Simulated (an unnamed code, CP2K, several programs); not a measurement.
Energy against volume for a 6-atom cell of SrC2 (C2/c) from a materials database, at fixed shape and fractional coordinates, computed by several methods (PBE and r2SCAN, where shown, with plane waves in the unnamed code); the cell shown is that of r2SCAN. With free coordinates or axes held, a curve is too stiff, and on another method's shape its minimum isn't the method's own volume. Space group C2/c (No. 15), monoclinic; conventional cell a = 7.040 Å, b = 4.455 Å, c = 7.721 Å, β = 107.3°, 19.26 Å³ an atom. Sr has 8 C at 2.76–2.99 Å; C has 1 C at 1.25 Å and 4 Sr at 2.76–2.99 Å. (Simulation; spin polarisation is off.) Energies count from each curve's lowest point; fits are third-order Birch-Murnaghan.

```cif
data_structure
_symmetry_space_group_name_H-M 'C2/c'
_symmetry_Int_Tables_number 15
_cell_length_a 7.0405
_cell_length_b 4.4546
_cell_length_c 7.7207
_cell_angle_alpha 90.000
_cell_angle_beta 107.317
_cell_angle_gamma 90.000
_cell_volume 231.16
loop_
_atom_site_label
_atom_site_type_symbol
_atom_site_symmetry_multiplicity
_atom_site_Wyckoff_symbol
_atom_site_fract_x
_atom_site_fract_y
_atom_site_fract_z
_atom_site_occupancy
Sr1 Sr 4 e 0.00000 0.82048 0.75000 1
C1 C 8 f 0.77807 0.35423 0.55615 1
```

PBE/SZV (CP2K), on the shape of the cell shown:
```tsv
V (Å³/atom)	E (meV/atom)
16.952	151.64
18.108	48.04
19.264	2.52
20.420	0.00
21.575	29.49
```
V₀ = 19.91 Å³ an atom and B₀ = 86 GPa.

r2SCAN, on the shape of its own relaxed cell:
```
V (Å³/atom)  E (meV/atom)
     18.108         19.78
     18.686          4.69
     19.264          0.00
     19.842          4.30
     20.420         16.37
```
V₀ = 19.26 Å³ an atom and B₀ = 83 GPa.

PBE, on the shape of its own relaxed cell:
```csv
V (Å³/atom),E (meV/atom)
18.369,18.92
18.955,4.51
19.541,0.00
20.128,4.07
20.714,15.53
```
V₀ = 19.54 Å³ an atom and B₀ = 78 GPa.

light PBE (260 eV, its own mesh), on the shape of the cell shown:
```csv
V (Å³/atom),E (meV/atom)
17.723,53.90
18.493,18.85
19.264,4.31
20.034,0.00
20.805,15.20
21.575,37.83
```
The points scatter about a smooth fit, as a low cutoff and a light mesh can make them, so no fit is quoted.

Problem. PBE/DZVP (CP2K), on the shape of the cell shown, gives
```tsv
V (Å³/atom)	E (meV/atom)
16.952	95.86
18.108	23.42
19.264	0.00
20.420	13.16
21.575	53.87
```
What equilibrium volume and bulk modulus follow?

Solution. V₀ = 19.37 Å³ an atom and B₀ = 82 GPa.

Wall-clock times with 6 atoms in the input, where recorded: PBE single point in the unnamed code (11 runs), 0.58 to 3.3 s each; r2SCAN single point in the unnamed code (5 runs), 7.8 to 9.1 s each. They ran on 2 threads of Arm Neoverse V2. The times give a sense of scale, and aren't a controlled comparison. The hosts were shared, so the times are rough. The unnamed code was a development build.
